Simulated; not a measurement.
The system is ThSi2.

```xyz
3
Lattice="3.9850 0.0000 0.0000 -1.9925 3.4511 0.0000 0.0000 0.0000 4.2200" Properties=species:S:1:pos:R:3 pbc="T T T"
Th    0.0000    0.0000    0.0000
Si    1.9925    1.1504    2.1100
Si    0.0000    2.3007    2.1100
```

A run of the program on this cell left the log below. Logs are shortened: lines on timing, memory, paths and dates and some standing lists are left out, and cuts for length are marked.

```text
Warning: RAYON_NUM_THREADS=2 ignored (pool sized by the plan → 2); use --threads N
Th: projections on atomic orbitals take those of the free atom [Xe 4f14 5d10] 5f0 6s2 6p6 6d2 7s2, of charge +0.00 (hamiltonian.pseudopotentials.projection_atoms); the dataset's partial waves leave at most 9.8e-5 of an orbital's norm unspanned inside its sphere
Si: projections on atomic orbitals take those of the free atom [Ne] 3s2 3p2, of charge +0.00 (hamiltonian.pseudopotentials.projection_atoms); the dataset's partial waves leave at most 6.1e-8 of an orbital's norm unspanned inside its sphere
Engine: dft, aarch64-unknown-linux-gnu
Pseudopotentials: kind: paw
Pseudopotential: Th, paw, valence charge 12, recommended cutoff 420 eV (normal), Th.paw
Pseudopotential: Si, paw, valence charge 4, recommended cutoff 420 eV (normal), Si.paw
Functional definition: SPW92
  exchange = slater_x
  correlation = pw_c
Crystal: 3 atoms, lattice volume = 58.036 Å³
Basis set: ecut = 420 eV, 1143 PW (Γ)
Bands: 14, of which v1, the nominal top of the filled ones, is band 10 counted from 1 (9 counted from 0)
Symmetry: 24 space group operations
Space group: P6/mmm (ITA 191), of the structure as read, at distance tolerance 3.9e-5 Å
k-points: 40 of 384
Non-local potential: Th, projectors of the file, l = 0: 3, l = 1: 2, l = 2: 2, l = 3: 3
Non-local potential: Si, projectors of the file, l = 0: 2, l = 1: 2, l = 2: 2
PAW form: soft (Blöchl's): semilocal exchange-correlation on the pseudo side does not see the compensation charge
PAW frozen core: Th, regenerated for the run's functional, and the local potential with it (the file was generated under x = pbe(κ = 0.804, μ = 0.2195149727645171), c = pbe(β = 0.06672455060314922))
PAW frozen core: Si, regenerated for the run's functional, and the local potential with it (the file was generated under x = pbe(κ = 0.804, μ = 0.2195149727645171), c = pbe(β = 0.06672455060314922))
PAW one-centre angular grid: Th, 590 points (default); XC on 64 Gauss nodes
PAW one-centre angular grid: Si, 110 points (default); XC on 64 Gauss nodes
Initial density: superposition of atomic densities (chi_scale 0.1, normalization cell, long waves kept (reshape's long-wave potential 0.00 eV rms))
Initial wavefunctions: pseudopotential atomic-orbital guess
Functional: x = slater, c = lda
SCF iter   1: F=—  HF=-14091.009744 eV  |F-HF|=—  |Δ(HF+E_count)|=         —  Δρ=2.74e-2  dr2=6.61e-1  ethr=3.10e-3  ⟨swp⟩=6.0  Hψ=3441  notcnv=0
preconditioner: auto → none  [metal: Δε(μ)=0.055 eV  Ē_g=11.185 eV  σ=0.050 eV  W_gap=0.27  n_scr=8 (ndim 8)  ℏωp=20.7 eV  f_vac=0.000  D(μ)=1.62/eV (n_scr^D=8)  sad-step TF]
SCF iter   2: F=—  HF=-14090.863522 eV  |F-HF|=—  |Δ(HF+E_count)|=   1.46e-1  Δρ=1.60e-2  dr2=2.01e-1  ethr=3.10e-3  ⟨swp⟩=2.6  Hψ=1063  notcnv=0
SCF iter   3: F=—  HF=-14090.794949 eV  |F-HF|=—  |Δ(HF+E_count)|=   6.86e-2  Δρ=1.10e-3  dr2=9.02e-4  ethr=1.01e-3  ⟨swp⟩=4.1  Hψ=1213  notcnv=0
SCF iter   4: F=—  HF=-14090.795417 eV  |F-HF|=—  |Δ(HF+E_count)|=   4.69e-4  Δρ=6.39e-4  dr2=7.85e-4  ethr=4.51e-6  ⟨swp⟩=2.1  Hψ=1087  notcnv=0
SCF iter   5: F=—  HF=-14090.795226 eV  |F-HF|=—  |Δ(HF+E_count)|=   1.91e-4  Δρ=1.24e-4  dr2=2.90e-5  ethr=3.93e-6  ⟨swp⟩=2.0  Hψ=824  notcnv=0
SCF iter   6: F=—  HF=-14090.795221 eV  |F-HF|=—  |Δ(HF+E_count)|=   5.35e-6  Δρ=1.92e-5  dr2=2.52e-7  ethr=1.45e-7  ⟨swp⟩=2.1  Hψ=880  notcnv=0
SCF iter   7: F=-14090.795221 eV  HF=-14090.795221 eV  |F-HF|=4.27e-8  |Δ(HF+E_count)|=   3.82e-8  Δρ=6.69e-6  dr2=5.92e-8  ethr=5.00e-10  ⟨swp⟩=7.5  Hψ=3227  notcnv=0
SCF 1 converged in 7 iterations: F = -14090.795221 eV  dr2 = 5.92e-8
  greatest PAW one-centre occupation: 0.980 electrons in one spin orbital (limit 2), on the Th atom at site 0 (counted from 0), in its partial waves of l = 0
SCF converged after 7 iterations
Free energy (F): -14090.795221 eV
Harris-Foulkes:  -14090.795221 eV  (|F-HF|=4.27e-8)
Internal energy: -14090.783338 eV  (E = F + TS)
E sigma→0 (E₀):  -14090.789280 eV
Entropy (-TS):   -0.011883 eV (-3.961 meV/atom)
Fermi energy:    14.037131 eV
--- Per-component energies (eV) ---
  E_band       = 36.237447
  E_kinetic    = 313.905137
  E_local      = -333.972328  (includes V_loc(G=0)·N_el)
  E_nonlocal   = 212.825107
  E_hartree    = 87.744585
  E_xc         = -500.944898
  E_vxc        = -279.634663  (∫ρ·V_xc dr)
  E_hubbard    = 0.703606  (on-site DFT+U / exact-exchange correction)
  E_vhub       = 0.673565  (the Hubbard potential's part of the band-sum identity)
  E_paw        = -12661.089785  (= ΣΔE_a)
  E_vpaw       = -53.045282  (= ΣTr[D̂ρ^β])
  E_aug_tail   = 0.000011  (compensation charges beyond the density's cutoff)
  E_ewald      = -1210.364314
  E_core_change = 0.409540  (= ΣΔE_core)
  E_smearing   = -0.011883  (= −TS)
  E_closure    = -0.000000  (closes the sum)
  Σ components = -14090.795221   (vs F -14090.795221, Δ=0.00e0)
--- Forces (eV/Å), atoms counted from 1 ---
  atom   1  Th     0.00000000    -0.00000000     0.00000000
  atom   2  Si     0.00000000     0.00000000     0.00000000
  atom   3  Si    -0.00000000    -0.00000000     0.00000000
  max |Σ_I F_I| component: 1.85e-16 eV/Å
--- Stress (GPa, compression-positive) ---
        6.217218       0.000000      -0.000000
        0.000000       6.217218      -0.000000
       -0.000000      -0.000000      -1.367590
  P = ⅓ Tr σ = 3.6889 GPa (36.889 kbar)
--- Band table (eV; the first three rows and the last of 40) ---
  k-point 0: bands = ["-26.0115", "-3.9159", "-3.5228", "-3.5228", "1.6897", "10.4010", "10.4010", "11.3940", "11.6985", "12.7058", "14.6650", "14.6650", "16.4289", "16.4289"]
  k-point 1: bands = ["-26.0086", "-4.1121", "-3.5112", "-3.5112", "2.1257", "10.0515", "10.5402", "10.5402", "12.8177", "12.8871", "13.8626", "13.8626", "15.6338", "15.6338"]
  k-point 2: bands = ["-26.0028", "-4.4540", "-3.4877", "-3.4877", "3.0749", "8.5230", "10.8859", "10.8859", "12.9415", "12.9415", "13.4147", "14.3285", "14.5111", "14.5111"]
  k-point 39: bands = ["-25.9544", "-4.1634", "-4.1589", "-3.9407", "4.1956", "5.1663", "9.6654", "11.1785", "11.7982", "15.2419", "15.4068", "16.3883", "16.8513", "16.8962"]
Occupation matrices written to <dir>
```

Task: Write the input and the command behind it.

Result: Single point with LDA+U, no spin polarisation. The files as run (others can give the same):

input.yaml
```yaml
crystal:
  lattice:
    - [3.985, 0.0, 0.0]
    - [-1.9925, 3.4511112341, 0.0]
    - [0.0, 0.0, 4.22]
  atoms:
    - { symbol: Th, position: [0.0, 0.0, 0.0] }
    - { symbol: Si, position: [0.6666666667, 0.3333333333, 0.5] }
    - { symbol: Si, position: [0.3333333333, 0.6666666667, 0.5] }
hamiltonian:
  xc: lda
  pseudopotentials: { kind: paw }
  hubbard: { sites: [{ species: Th, l: f, u_eff: 3.0 }] }
kpoints:
  mp_grid: { grid: [8, 8, 6] }
scf:
  occupations: { method: fermi_dirac, width: 0.05 }
output:
  forces: true
  stress: true
  eigenvalues: true
```

Potentials or basis: built-in PAW.
Launch:
```console
$ dft run input.yaml --threads 2 --pin off --max-ram 5632MiB --backend cpu --events-out ev --progress --plain --runs-dir out
```

Caveat: the magnetic or orbital state may not be the lowest; spin-orbit coupling is left out, which moves the levels of the heavy elements; U without spin polarisation on a metal has little footing; the PAW data sets come from PBE, with cores solved anew for the run's functional, which leaves a small shift of forces and pressure; the U is typed as a test and isn't derived for this compound.

Timing: the LDA+U single point behind this (3 atoms in its input) took 2.1 s of wall time on 2 threads of Arm Neoverse V2, with a peak memory of 0.38 GiB. The host was shared, so the time is rough. The program was a development build.
